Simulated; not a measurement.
HfSeS (P3m1) from a database structure was relaxed with 3 functionals, cell and atoms free, the symmetry of the start kept (meshes: PBE-D3(BJ) 12×12×4, r2SCAN+rVV10 12×12×4, PBE-D4 12×12×4). Calculated for a static, non-magnetic cell.

The r2SCAN+rVV10 result:
Space group P3m1 (No. 156). a = 3.690 Å, b = 3.690 Å, c = 6.049 Å, α = 90.00°, β = 90.00°, γ = 120.00°
```csv
atom,site,symmetry,x,y,z
Hf,1c,3m.,0.6667,0.3333,0.9879
Se,1a,3m.,0.0000,0.0000,0.2535
S,1b,3m.,0.3333,0.6667,0.7586
```

It is trigonal, P3m1 (No. 156); a = 3.690 Å, c = 6.049 Å in the conventional setting, 23.78 Å³ an atom. Around Hf lie 3 S at 2.54 Å and 3 Se at 2.67 Å; around Se lie 3 Hf at 2.67 Å; around S lie 3 Hf at 2.54 Å.

**Question.** Order the functionals by the relaxed volume, smallest first.
A. PBE-D3(BJ)
B. PBE-D4
C. r2SCAN+rVV10

**Answer.** A (22.97 Å³/atom), B (23.46 Å³/atom), C (23.78 Å³/atom).

**Question.** What lattice does PBE-D3(BJ) give?

**Answer.** a = 3.661 Å, c = 5.935 Å; the volume differs by -3.4 % from r2SCAN+rVV10's. Around Hf lie 3 S at 2.54 Å and 3 Se at 2.67 Å; around Se lie 3 Hf at 2.67 Å; around S lie 3 Hf at 2.54 Å.

**Question.** What lattice does PBE-D4 give?

**Answer.** a = 3.672 Å, c = 6.025 Å; the volume differs by -1.4 % from r2SCAN+rVV10's. Hf is surrounded by 3 S at 2.54 Å and 3 Se at 2.68 Å; Se is surrounded by 3 Hf at 2.68 Å; S is surrounded by 3 Hf at 2.54 Å.

Wall-clock times with 3 atoms in the input: PBE band structure, 22 s; PBE-D4 relaxation, 85 s; PBE-D3(BJ) relaxation, 1.8 min; r2SCAN+rVV10 relaxation, 3.7 min. They ran on 2 threads of Arm Neoverse N1. The times give a sense of scale, and aren't a controlled comparison. The hosts were shared, so the times are rough. The program was a development build.
